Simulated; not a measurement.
A relaxation computed with an electronic-structure code, from input to last step.

```yaml
crystal:
  lattice:
    - [4.2595207023, 0.0, 0.0]
    - [0.0, 4.2068038619, 0.0]
    - [0.0, 0.0, 4.2068038619]
  atoms:
    - { symbol: Nb, position: [0.5, 0.0, 0.5] }
    - { symbol: Nb, position: [0.5, 0.5, 0.0] }
    - { symbol: Nb, position: [0.0, 0.5, 0.5] }
    - { symbol: O, position: [0.0, 0.5, 0.0] }
    - { symbol: O, position: [0.0, 0.0, 0.5] }
    - { symbol: O, position: [0.5, 0.0, 0.0] }
basis:
  ecutwfc: 500
kpoints:
  mp_grid: { grid: [8, 8, 8] }
hamiltonian:
  xc: r2scan
scf:
  occupations: { method: gaussian, width: 0.1 }
output:
  forces: true
  stress: true
  eigenvalues: true
  write_density: true
  write_potential: true
  elf: true
  volumetric_format: npy
relax:
  adjacent_minimum: "off"
  f_tol: 0.008
  max_steps: 40
  cell: { stress_tol: 0.015, fix: [a, angles] }
```

```bash
dft run input.yaml --threads 1 --pin off --max-ram 2560MiB --backend cpu --events-out ev --progress --plain --runs-dir out
```

All numbers below come from DFT r2SCAN, scalar-relativistic, plane waves, PAW.

Of 4 frames 3 are shown, positions in Å and forces in eV/Å; the SCF threshold varies from step to step. Steps run on the plane waves of an earlier cell, with a Pulay correction in the pressure. The basis is chosen afresh for the last frame, the zero of the energies, and at times for earlier ones too; energy and pressure step there, also at an unchanged geometry.

```xyz
6
Lattice="4.2595 0.0000 0.0000 0.0000 4.2068 0.0000 0.0000 0.0000 4.2068" Properties=species:S:1:pos:R:3:forces:R:3 pbc="T T T" step=1 free_energy_over_end_meV_per_atom=0.04 pressure_GPa=-1.19
Nb    2.1298    0.0000    2.1034    0.0000    0.0000    0.0000
Nb    2.1298    2.1034    0.0000    0.0000    0.0000    0.0000
Nb    0.0000    2.1034    2.1034    0.0000    0.0000    0.0000
O     0.0000    2.1034    0.0000    0.0000    0.0000    0.0000
O     0.0000    0.0000    2.1034    0.0000    0.0000    0.0000
O     2.1298    0.0000    0.0000    0.0000    0.0000    0.0000
6
Lattice="4.2595 0.0000 0.0000 0.0000 4.2112 0.0000 0.0000 0.0000 4.2112" Properties=species:S:1:pos:R:3:forces:R:3 pbc="T T T" step=2 free_energy_over_end_meV_per_atom=0.02 pressure_GPa=-1.73
Nb    2.1298    0.0000    2.1056    0.0000    0.0000    0.0000
Nb    2.1298    2.1056    0.0000    0.0000    0.0000    0.0000
Nb    0.0000    2.1056    2.1056    0.0000    0.0000    0.0000
O     0.0000    2.1056    0.0000    0.0000    0.0000    0.0000
O     0.0000    0.0000    2.1056    0.0000    0.0000    0.0000
O     2.1298    0.0000    0.0000    0.0000    0.0000    0.0000
6
Lattice="4.2595 0.0000 0.0000 0.0000 4.2105 0.0000 0.0000 0.0000 4.2105" Properties=species:S:1:pos:R:3:forces:R:3 pbc="T T T" step=4 free_energy_over_end_meV_per_atom=0.00 pressure_GPa=-1.64
Nb    2.1298    0.0000    2.1053    0.0000    0.0000    0.0000
Nb    2.1298    2.1053    0.0000    0.0000    0.0000    0.0000
Nb    0.0000    2.1053    2.1053    0.0000    0.0000    0.0000
O     0.0000    2.1053    0.0000    0.0000    0.0000    0.0000
O     0.0000    0.0000    2.1053    0.0000    0.0000    0.0000
O     2.1298    0.0000    0.0000    0.0000    0.0000    0.0000
```

The run took 40 s on 1 thread of Intel(R) Xeon(R) 6975P-C (Granite Rapids) (shared host), peak memory 0.65 GiB.

Spin polarisation was left out, and a magnetic state may lie lower.